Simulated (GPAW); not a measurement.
# ZnS (F-43m) in GPAW: further runs, part 2 of 3

GPAW 26.7.0. Earlier steps stand in the parts before.

## 3. Equation of state, r2SCAN+D4

Input file run.py:

```python
import spglib
from ase import Atoms
from ase.calculators.mixing import SumCalculator
from ase.eos import EquationOfState
from ase.io import Trajectory, read
from ase.units import GPa
from dftd4.ase import DFTD4
from gpaw import GPAW, PW

atoms = read('ZnS.cif')
cell, positions, numbers = spglib.find_primitive(
    (atoms.cell[:], atoms.get_scaled_positions(), atoms.numbers), symprec=1e-4)
atoms = Atoms(numbers, cell=cell, scaled_positions=positions, pbc=True)

traj = Trajectory('eos.traj', 'w')
volumes, energies = [], []
for x in [0.94, 0.96, 0.98, 1.0, 1.02, 1.04, 1.06]:
    a = atoms.copy()
    a.set_cell(atoms.cell * x**(1 / 3), scale_atoms=True)
    calc = GPAW(mode=PW(600),
                xc='MGGA_X_R2SCAN+MGGA_C_R2SCAN',
                kpts={'size': (7, 7, 7), 'gamma': True},
                occupations={'name': 'fermi-dirac', 'width': 0.05},
                nbands=18,
                convergence={'density': 1e-05, 'energy': 1e-05},
                maxiter=150,
                txt=f'eos-{x:.2f}.txt')
    a.calc = SumCalculator([calc, DFTD4(method='r2scan')])
    energies.append(a.get_potential_energy())
    volumes.append(a.get_volume())
    p = -a.get_stress()[:3].mean() / GPa
    calc.write(f'eos-{x:.2f}.gpw')
    traj.write(a)
    print(f'{x:.2f} {volumes[-1]:10.4f} A^3 {energies[-1]:14.6f} eV {p:9.3f} GPa', flush=True)

v0, e0, B = EquationOfState(volumes, energies, eos='birchmurnaghan').fit()
print(f'V0 = {v0:.4f} A^3, E0 = {e0:.6f} eV, B0 = {B / GPa:.2f} GPa')
```

Input file ZnS.cif:

```cif
data_ZnS
_cell_length_a 5.40400000
_cell_length_b 5.40400000
_cell_length_c 5.40400000
_cell_angle_alpha 90.00000000
_cell_angle_beta 90.00000000
_cell_angle_gamma 90.00000000
_space_group_name_H-M_alt 'F-43m'
_space_group_name_Hall 'F -4 2 3'
_space_group_IT_number 216
loop_
_space_group_symop_operation_xyz
'x,y,z'
'y,-x,-z'
'-x,-y,z'
'-y,x,-z'
'x,-y,-z'
'y,x,z'
'-x,y,-z'
'-y,-x,z'
'z,x,y'
'-z,y,-x'
'z,-x,-y'
'-z,-y,x'
'-z,x,-y'
'z,y,x'
'-z,-x,y'
'z,-y,-x'
'y,z,x'
'-x,-z,y'
'-y,z,-x'
'x,-z,-y'
'-y,-z,x'
'x,z,y'
'y,-z,-x'
'-x,z,-y'
'x,y+1/2,z+1/2'
'y,-x+1/2,-z+1/2'
'-x,-y+1/2,z+1/2'
'-y,x+1/2,-z+1/2'
'x,-y+1/2,-z+1/2'
'y,x+1/2,z+1/2'
'-x,y+1/2,-z+1/2'
'-y,-x+1/2,z+1/2'
'z,x+1/2,y+1/2'
'-z,y+1/2,-x+1/2'
'z,-x+1/2,-y+1/2'
'-z,-y+1/2,x+1/2'
'-z,x+1/2,-y+1/2'
'z,y+1/2,x+1/2'
'-z,-x+1/2,y+1/2'
'z,-y+1/2,-x+1/2'
'y,z+1/2,x+1/2'
'-x,-z+1/2,y+1/2'
'-y,z+1/2,-x+1/2'
'x,-z+1/2,-y+1/2'
'-y,-z+1/2,x+1/2'
'x,z+1/2,y+1/2'
'y,-z+1/2,-x+1/2'
'-x,z+1/2,-y+1/2'
'x+1/2,y,z+1/2'
'y+1/2,-x,-z+1/2'
'-x+1/2,-y,z+1/2'
'-y+1/2,x,-z+1/2'
'x+1/2,-y,-z+1/2'
'y+1/2,x,z+1/2'
'-x+1/2,y,-z+1/2'
'-y+1/2,-x,z+1/2'
'z+1/2,x,y+1/2'
'-z+1/2,y,-x+1/2'
'z+1/2,-x,-y+1/2'
'-z+1/2,-y,x+1/2'
'-z+1/2,x,-y+1/2'
'z+1/2,y,x+1/2'
'-z+1/2,-x,y+1/2'
'z+1/2,-y,-x+1/2'
'y+1/2,z,x+1/2'
'-x+1/2,-z,y+1/2'
'-y+1/2,z,-x+1/2'
'x+1/2,-z,-y+1/2'
'-y+1/2,-z,x+1/2'
'x+1/2,z,y+1/2'
'y+1/2,-z,-x+1/2'
'-x+1/2,z,-y+1/2'
'x+1/2,y+1/2,z'
'y+1/2,-x+1/2,-z'
'-x+1/2,-y+1/2,z'
'-y+1/2,x+1/2,-z'
'x+1/2,-y+1/2,-z'
'y+1/2,x+1/2,z'
'-x+1/2,y+1/2,-z'
'-y+1/2,-x+1/2,z'
'z+1/2,x+1/2,y'
'-z+1/2,y+1/2,-x'
'z+1/2,-x+1/2,-y'
'-z+1/2,-y+1/2,x'
'-z+1/2,x+1/2,-y'
'z+1/2,y+1/2,x'
'-z+1/2,-x+1/2,y'
'z+1/2,-y+1/2,-x'
'y+1/2,z+1/2,x'
'-x+1/2,-z+1/2,y'
'-y+1/2,z+1/2,-x'
'x+1/2,-z+1/2,-y'
'-y+1/2,-z+1/2,x'
'x+1/2,z+1/2,y'
'y+1/2,-z+1/2,-x'
'-x+1/2,z+1/2,-y'
loop_
_atom_site_label
_atom_site_type_symbol
_atom_site_symmetry_multiplicity
_atom_site_Wyckoff_symbol
_atom_site_fract_x
_atom_site_fract_y
_atom_site_fract_z
_atom_site_occupancy
Zn1 Zn 4 c 0.2500000000 0.2500000000 0.2500000000 1
S1 S 4 a 0.0000000000 0.0000000000 0.0000000000 1
```

Potentials or basis: GPAW PAW data sets (gpaw-data 1.2.1), pw.

Launch:

```console
> OMP_NUM_THREADS=1 python run.py
```

The program printed:

```text
__  _  _
 | _ |_)|_||  |
 |__||  | ||/\| - 26.7.0

Input parameters:
  mode=PW(ecut=600.0),
  convergence={'density': 1e-05, 'energy': 1e-05},
  kpts=MonkhorstPack(size=(7, 7, 7), gamma=True),
  maxiter=150,
  nbands=18,
  occupations=Occupations(name='fermi-dirac', width=0.05),
  xc=XC(name='MGGA_X_R2SCAN+MGGA_C_R2SCAN')

Diagonalizing LCAO Hamiltonian
Converting LCAO to pw mode

           Zn

       S

Atoms  # Å, Bohr magnetons
|   | symbol |        x |        y |        z |    initial magnetic moments |
|---|--------|----------|----------|----------|-----------------------------|
| 0 |     Zn | 1.323421 | 1.323421 | 1.323421 | ( 0.0000,  0.0000,  0.0000) |
| 1 |      S | 0.000000 | 0.000000 | 0.000000 | ( 0.0000,  0.0000,  0.0000) |

Unit cell  # Å
| periodic |        x |        y |        z |  lengths |    angles |
|----------|----------|----------|----------|----------|-----------|
|      yes | 0.000000 | 2.646842 | 2.646842 | 3.743199 | 60.000000 |
|      yes | 2.646842 | 0.000000 | 2.646842 | 3.743199 | 60.000000 |
|      yes | 2.646842 | 2.646842 | 0.000000 | 3.743199 | 60.000000 |

Number of symmetries: 24
Symmetry operations  # r_c * U_cc + t_c -> r_c
|    | kind |            matrix            |
|----|------|------------------------------|
|  0 |  E   |  1, 0, 0,  0, 1, 0,  0, 0, 1 |
|  1 |  σ   |  1, 0, 0,  0, 0, 1,  0, 1, 0 |
|  2 |  σ   |  1, 0,-1,  0, 1,-1,  0, 0,-1 |
|  3 |  C3  |  1, 0,-1,  0, 0,-1,  0, 1,-1 |
|  4 |  C3  |  1,-1, 0,  0,-1, 1,  0,-1, 0 |
|  5 |  σ   |  1,-1, 0,  0,-1, 0,  0,-1, 1 |
|  6 |  σ   |  0, 1, 0,  1, 0, 0,  0, 0, 1 |
|  7 |  C3  |  0, 1, 0,  0, 0, 1,  1, 0, 0 |
|  8 |  C2  |  0, 1,-1,  1, 0,-1,  0, 0,-1 |
|  9 |  S4  |  0, 1,-1,  0, 0,-1,  1, 0,-1 |
| 10 |  C3  |  0, 0, 1,  1, 0, 0,  0, 1, 0 |
| 11 |  σ   |  0, 0, 1,  0, 1, 0,  1, 0, 0 |
| 12 |  S4  |  0, 0,-1,  1, 0,-1,  0, 1,-1 |
| 13 |  C3  |  0, 0,-1,  0, 1,-1,  1, 0,-1 |
| 14 |  S4  |  0,-1, 1,  1,-1, 0,  0,-1, 0 |
| 15 |  C2  |  0,-1, 1,  0,-1, 0,  1,-1, 0 |
| 16 |  C3  |  0,-1, 0,  1,-1, 0,  0,-1, 1 |
| 17 |  S4  |  0,-1, 0,  0,-1, 1,  1,-1, 0 |
| 18 |  S4  | -1, 1, 0, -1, 0, 1, -1, 0, 0 |
| 19 |  C3  | -1, 1, 0, -1, 0, 0, -1, 0, 1 |
| 20 |  C3  | -1, 0, 1, -1, 1, 0, -1, 0, 0 |
| 21 |  S4  | -1, 0, 1, -1, 0, 0, -1, 1, 0 |
| 22 |  σ   | -1, 0, 0, -1, 1, 0, -1, 0, 1 |
| 23 |  C2  | -1, 0, 0, -1, 0, 1, -1, 1, 0 |

BZ-sampling:
  Number of BZ points: 343
  Number of IBZ points: 20

  Monkhorst-Pack size: [7, 7, 7]
  Monkhorst-Pack shift: [0, 0, 0]

K-points  # in reciprocal-cell coordinates
|     |                                coordinates |     weight |
|-----|--------------------------------------------|------------|
[... 76 lines left out ...]
    | kind |    occ | energy [eV] | rcut [Å] |
    |------|--------|-------------|----------|
    |   3s |  2.000 |     -17.254 |    0.974 |
    |   3p |  4.000 |      -7.008 |    0.979 |
    |    s |        |       9.957 |    0.974 |
    |    p |        |      20.203 |    0.979 |
    |    d |        |       0.000 |    0.900 |

    Using partial waves for S as LCAO basis

Reference energy: -59718.946550  # eV

eigensolver:
  PPCG
  Converge bands: occupied
  niter=2

density mixing:
  MSR1-Mixer
  Pratt-step length: 0.05
  Maximum mixing coefficient: 0.75
  Old densities: 10
  SVD Regularization: 0.005
  Good broyden scale: 1.0
  Trust region scale: 1.0
  Backstep threshold: 4.0
  History deletion threshold: 6.0
  Fourier metric: weight=20.0, sigma=0.015

occupation numbers:
  Fermi-Dirac:
    width: 0.0500  # eV

poisson solver:
  ecut: 4800.0  # eV

xc functional:
  name: MGGA_X_R2SCAN+MGGA_C_R2SCAN with 2 nearest neighbor stencil

convergence criteria:
- Maximum integral of absolute [dens]ity change: 1e-05 electrons / valence electron
- Maximum [total energy] change in last 3 cyles: 1e-05 eV / valence electron
- Maximum integral of absolute [eigenst]ate change: 4e-08 eV^2 / valence electron
maximum number of iterations: 150

SCF iterations
|iter     | |      energy | eigst |  dens |
|---------|-|-------------|-------|-------|
|iter:   1| |  -20.010493 | -0.05 |       |
|iter:   2| |  -17.760887 | -1.02 | -1.25 |
|iter:   3| | -237.628176 | +1.14 | -1.23 |
|iter:   4| |  -21.029351 | +1.29 | +0.20 |
|iter:   5| |  -17.677322 | -0.33 | -0.72 |
|iter:   6| |  -17.660217 | -2.22 | -1.73 |
|iter:   7| |  -17.664529 | -2.76 | -2.02 |
|iter:   8| |  -17.664438 | -4.45 | -2.88 |
|iter:   9| |  -17.664444c| -5.09 | -3.62 |
|iter:  10| |  -17.664444c| -7.04 | -4.08 |
|iter:  11| |  -17.664444c| -7.60c| -4.96 |
|iter:  12| |  -17.664444c| -7.99c| -5.74c|

Converged in 12 steps
Energy contributions relative to reference atoms: (reference = -59718.946550)

Energy contributions:
  Kinetic:          22.853315
  Coulomb:         -19.109992
  Zero:             -0.110834
  External:          0.000000
  Xc:              -21.296934
  Entropy:          -0.000000
  Spinorbit:         0.000000
  ----------------------------
  Free energy:     -17.664444
  Extrapolated:    -17.664444

dipole moment: (-19.642467, -19.642467, -19.642467)  # |e|*Ang

Fermi level: 6.171
Eigenvalues  # (at kpt = [0.000, 0.000, 0.000])
| band index |      eig [eV] | occ [0-2] |
|------------|---------------|-----------|
|          0 |        -9.967 |     2.000 |
|          1 |        -2.547 |     2.000 |
|          2 |        -2.547 |     2.000 |
|          3 |        -2.547 |     2.000 |
|          4 |        -1.913 |     2.000 |
|          5 |        -1.913 |     2.000 |
[... 10 lines left out ...]
|         16 |        19.690 |     0.000 |
|         17 |        19.690 |     0.000 |

Gap: 2.962 eV
Transition (v -> c):
  (s=0, k=0, n=8, [0.00, 0.00, 0.00]) -> (s=0, k=0, n=9, [0.00, 0.00, 0.00])
No difference between direct/indirect transitions

Stress tensor  # eV/Ang^3
|         x |         y |         z |
|-----------|-----------|-----------|
| -0.026358 |  0.000000 |  0.000000 |
|  0.000000 | -0.026358 | -0.000000 |
|  0.000000 | -0.000000 | -0.026358 |

# Writing to eos-0.94.gpw (mode='')
```

Results:

```yaml
Equilibrium_volume: "19.25 Å³/atom (rough: see the caveat)"
Bulk_modulus: 82 GPa (rough)
```

Energy against volume, from the lowest point:
```tsv
volume (Å³/atom)	energy (meV/atom)
18.543	6.90
18.938	1.20
19.332	0.00
19.727	2.83
20.121	9.28
20.516	18.96
20.910	31.52
```

Caveat: the PAW data sets were made with another functional, which shifts forces and pressure a little.

## 4. Phonons, PBE+D3

Input file run.py:

```python
import json
import numpy as np
from ase import Atoms
from ase.calculators.mixing import SumCalculator
from ase.constraints import FixSymmetry
from ase.filters import FrechetCellFilter
from ase.io import write
from ase.optimize import BFGS
from dftd3.ase import DFTD3
from phonopy import Phonopy
from phonopy.structure.atoms import PhonopyAtoms
from gpaw import GPAW, PW

atoms = Atoms(['Zn', 'S'],
              cell=[[0.0, 2.702, 2.702],
                    [2.702, 0.0, 2.702],
                    [2.702, 2.702, 0.0]],
              scaled_positions=[[0.75, 0.75, 0.75],
                                [0.0, 0.0, 0.0]],
              pbc=True)

calc = GPAW(mode=PW(510),
            xc='PBE',
            kpts={'size': (9, 9, 9), 'gamma': True},
            occupations={'name': 'fermi-dirac', 'width': 0.05},
            setups={'S': 'v3'},
            nbands=-9,
            convergence={'density': 1e-06, 'eigenstates': 1e-09},
            eigensolver='ppcg',
            random=True,
            maxiter=75,
            txt='gpaw.txt')
atoms.calc = SumCalculator([calc, DFTD3(method='pbe', damping='d3zero')])
atoms.set_constraint(FixSymmetry(atoms))
BFGS(FrechetCellFilter(atoms), trajectory='relax.traj', logfile='-').run(fmax=0.005, steps=40)
atoms.set_constraint()
energy = atoms.get_potential_energy()
forces = atoms.get_forces()
stress = atoms.get_stress()
calc.write('gs.gpw')
write('result.traj', atoms)
print('Cell:', atoms.cell.cellpar().round(4))
print(atoms.get_scaled_positions().round(5))

def force_constants(scale):
    unit = PhonopyAtoms(symbols=atoms.get_chemical_symbols(), cell=atoms.cell[:] * scale**(1 / 3),
                        scaled_positions=atoms.get_scaled_positions())
    ph = Phonopy(unit, supercell_matrix=np.diag([1, 1, 1]), primitive_matrix=np.eye(3), symprec=1e-4)
    ph.generate_displacements(distance=0.01)
    forces = []
    for i, sc in enumerate(ph.supercells_with_displacements):
        a = Atoms(sc.symbols, cell=sc.cell, scaled_positions=sc.scaled_positions, pbc=True)
        c = GPAW(mode=PW(510),
                 xc='PBE',
                 kpts={'size': (9, 9, 9), 'gamma': True},
                 occupations={'name': 'fermi-dirac', 'width': 0.05},
                 setups={'S': 'v3'},
                 nbands=-9,
                 convergence={'density': 1e-06, 'eigenstates': 1e-09},
                 eigensolver='ppcg',
                 random=True,
                 maxiter=75,
                 txt=f'disp-{scale:.3f}-{i:02d}.txt')
        a.calc = SumCalculator([c, DFTD3(method='pbe', damping='d3zero')])
        f = a.get_forces()
        forces.append(f - f.mean(axis=0))
        print(f'displacement {i}: drift', f.mean(axis=0).round(5), flush=True)
    ph.forces = forces
    ph.produce_force_constants()
    ph.symmetrize_force_constants()
    return ph

qpoints = [[0.0, 0.0, 0.0]]
results = {}
for scale in [1.0]:
    ph = force_constants(scale)
    ph.run_qpoints(qpoints)
    nu = ph.qpoints.frequencies * 33.35641  # THz to cm^-1
    results[f'{scale:.3f}'] = nu.tolist()
    for qp, f in zip(qpoints, nu):
        print(scale, np.round(qp, 4), f.round(2))
json.dump(results, open('phonons.json', 'w'))
```

Potentials or basis: GPAW PAW data sets (gpaw-data 1.2.1), newer versions, pw.

Launch:

```console
> OMP_NUM_THREADS=1 python run.py
```

gpaw.txt:

```text
__  _  _
 | _ |_)|_||  |
 |__||  | ||/\| - 26.7.0

Input parameters:
  mode=PW(ecut=510.0),
  convergence={'density': 1e-06, 'eigenstates': 1e-09},
  eigensolver=PPCG(niter=2, min_niter=1, max_buffer_mem=209715200, blocksize=None, rr_modulo=5, include_cg=True, promote_inner_dtype=False, tolerances=None),
  kpts=MonkhorstPack(size=(9, 9, 9), gamma=True),
  maxiter=75,
  nbands=-9,
  occupations=Occupations(name='fermi-dirac', width=0.05),
  random=True,
  setups={'S': 'v3'},
  xc=XC(name='PBE')
Initializing wave functions with random numbers

                    Zn

       S

Atoms  # Å, Bohr magnetons
|   | symbol |        x |        y |        z |    initial magnetic moments |
|---|--------|----------|----------|----------|-----------------------------|
| 0 |     Zn | 4.053000 | 4.053000 | 4.053000 | ( 0.0000,  0.0000,  0.0000) |
| 1 |      S | 0.000000 | 0.000000 | 0.000000 | ( 0.0000,  0.0000,  0.0000) |
[... 173 lines left out ...]
|iter:   3| |   -7.325807 | +0.18 | -1.14 |
|iter:   4| |   -7.018692 | -1.68 | -1.16 |
|iter:   5| |   -6.894839 | -1.94 | -1.35 |
|iter:   6| |   -6.901394 | -2.79 | -1.57 |
|iter:   7| |   -6.927905 | -2.96 | -1.70 |
|iter:   8| |   -6.927374 | -3.80 | -1.77 |
|iter:   9| |   -6.910484 | -3.91 | -1.78 |
|iter:  10| |   -6.907966 | -4.56 | -1.94 |
|iter:  11| |   -6.903750c| -3.83 | -1.97 |
|iter:  12| |   -6.894206 | -2.60 | -2.05 |
|iter:  13| |   -6.893876 | -3.19 | -2.57 |
|iter:  14| |   -6.893894c| -5.55 | -3.42 |
|iter:  15| |   -6.893899c| -6.52 | -3.80 |
|iter:  16| |   -6.893899c| -7.97 | -4.93 |
|iter:  17| |   -6.893899c| -9.52c| -5.42 |
[... 263 lines left out ...]
  ----------------------------
  Free energy:      -6.892709
  Extrapolated:     -6.892709
[... 31 lines left out ...]
Stress tensor  # eV/Ang^3
|         x |         y |         z |
|-----------|-----------|-----------|
| -0.010971 | -0.000000 | -0.000000 |
| -0.000000 | -0.010971 |  0.000000 |
| -0.000000 |  0.000000 | -0.010971 |

Forces  # eV/Ang
|       x |       y |       z |
|---------|---------|---------|
| 0.00000 | 0.00000 | 0.00000 |  # Zn   0
| 0.00000 | 0.00000 | 0.00000 |  # S    1

Interpolating wave functions to new cell

                    Zn

       S

Atoms  # Å, Bohr magnetons
|   | symbol |        x |        y |        z |    initial magnetic moments |
|---|--------|----------|----------|----------|-----------------------------|
| 0 |     Zn | 4.034843 | 4.034843 | 4.034843 | ( 0.0000,  0.0000,  0.0000) |
| 1 |      S | 0.000000 | 0.000000 | 0.000000 | ( 0.0000,  0.0000,  0.0000) |
[... 168 lines left out ...]
SCF iterations
|iter     | |      energy | eigst |  dens |
|---------|-|-------------|-------|-------|
|iter:   1| |   -6.890301 | -1.80 |       |
|iter:   2| |   -6.889648 | -3.91 | -2.24 |
|iter:   3| |   -6.886729c| -3.84 | -2.28 |
|iter:   4| |   -6.886647c| -4.86 | -3.04 |
|iter:   5| |   -6.886643c| -5.87 | -3.44 |
|iter:   6| |   -6.886643c| -6.51 | -4.02 |
|iter:   7| |   -6.886643c| -7.60 | -4.46 |
|iter:   8| |   -6.886643c| -8.33 | -5.19 |
|iter:   9| |   -6.886643c| -9.86c| -5.73 |
|iter:  10| |   -6.886643c|-10.92c| -6.83c|

Converged in 10 steps
Energy contributions relative to reference atoms: (reference = -59719.847817)

Energy contributions:
  Kinetic:          11.844129
  Coulomb:          -9.866512
  Zero:             -0.045325
  External:          0.000000
  Xc:               -8.818935
  Entropy:          -0.000000
  Spinorbit:         0.000000
  ----------------------------
  Free energy:      -6.886643
  Extrapolated:     -6.886643
[... 31 lines left out ...]
Stress tensor  # eV/Ang^3
|         x |         y |         z |
|-----------|-----------|-----------|
| -0.016328 |  0.000000 |  0.000000 |
|  0.000000 | -0.016328 |  0.000000 |
|  0.000000 |  0.000000 | -0.016328 |

Forces  # eV/Ang
|        x |        y |        z |
|----------|----------|----------|
| -0.00000 | -0.00000 | -0.00000 |  # Zn   0
| -0.00000 | -0.00000 | -0.00000 |  # S    1

# Writing to gs.gpw (mode='')
```

disp-1.000-00.txt:

```text
__  _  _
 | _ |_)|_||  |
 |__||  | ||/\| - 26.7.0

Input parameters:
  mode=PW(ecut=510.0),
  convergence={'density': 1e-06, 'eigenstates': 1e-09},
  eigensolver=PPCG(niter=2, min_niter=1, max_buffer_mem=209715200, blocksize=None, rr_modulo=5, include_cg=True, promote_inner_dtype=False, tolerances=None),
  kpts=MonkhorstPack(size=(9, 9, 9), gamma=True),
[... 210 lines left out ...]
|          4 |        -1.995 |     2.000 |
|          5 |        -1.995 |     2.000 |
[... 10 lines left out ...]
|         16 |        18.435 |     0.000 |
|         17 |        18.450 |     0.000 |

Gap: 2.159 eV
Transition (v -> c):
  (s=0, k=0, n=8, [0.00, 0.00, 0.00]) -> (s=0, k=0, n=9, [0.00, 0.00, 0.00])
No difference between direct/indirect transitions

Forces  # eV/Ang
|        x |        y |        z |
|----------|----------|----------|
| -0.00124 | -0.04391 | -0.04391 |  # Zn   0
|  0.00124 |  0.04391 |  0.04391 |  # S    1
```

What came out:

```
Free energy                                             : -7.4308 eV
Relaxed volume                                          : 19.46 Å³/atom
Relaxed cell                                            : a = 3.804 Å, b = 3.804 Å, c = 3.804 Å, α = 60.00°, β = 60.00°, γ = 60.00°
Space group after relaxing (to 0.05 Å)                  : F-43m (No. 216)
Pressure after relaxing                                 : 0.0 GPa
Band gap on the k mesh                                  : 2.17 eV, direct
Highest phonon frequency at Γ, LO-TO splitting left out : 279 cm⁻¹
Dispersion energy per atom                              : -0.272 eV
```

Final structure:
```
CELL_PARAMETERS angstrom
0.00000 2.68990 2.68990
2.68990 0.00000 2.68990
2.68990 2.68990 0.00000
ATOMIC_POSITIONS crystal
Zn 0.75000 0.75000 0.75000
S 0.00000 0.00000 0.00000
```

Phonon frequencies in cm⁻¹ (negative: imaginary):
```csv
q point,frequencies
"(0.000, 0.000, 0.000)",0 0 0 279 279 279
```

Caveat: the cutoff is short for stress and forces, so pressures can be off by a GPa or more; the LO-TO splitting is left out. Expect the measured gap to be larger: semilocal functionals such as PBE lack the derivative discontinuity.

(Continued in part 3 of 3.)
